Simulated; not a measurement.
**AlBW, a database entry at a rescaled volume**

```
CELL_PARAMETERS angstrom
3.19278 0.00000 0.00000
1.59639 -6.93380 0.00000
0.00000 0.00000 -3.09346
ATOMIC_POSITIONS crystal
W 0.91002 0.17996 0.75000
W 0.08998 0.82004 0.25000
Al 0.30058 0.39884 0.25000
Al 0.69942 0.60116 0.75000
B 0.46450 0.07100 0.25000
B 0.53550 0.92900 0.75000
```

The numbers come from plane-wave PAW DFT: PBE, no spin polarisation, 420 eV, 8×8×8 Γ-centred k points, fermi-dirac occupations (width 0.1 eV). Nothing was relaxed.

- Electronic structure: It is a metal, with about 0.87 states/eV a cell as the mean within 0.25 eV of the Fermi level, mostly W d (71 %) and Al p (14 %).
- Formation energy: -0.29 eV an atom against the elements' usual phases (free molecules for gases, crystals otherwise, with no correction for O₂ or N₂), so it is bound against them; other compounds may still compete. Relaxing would lower it.
- Charges: Bader charges in e: Al +1.36, B -0.93, W -0.42. In the mean Al gives up most and B takes most.
- Stress: The pressure is 6.9 GPa (compression positive), so with the atoms held at these fractions the cell would first expand.

Origin: a database entry at a rescaled volume.

Run time: the run behind this (6 atoms in its input) needed 78 s on one thread (processor not recorded). The program was a development build.
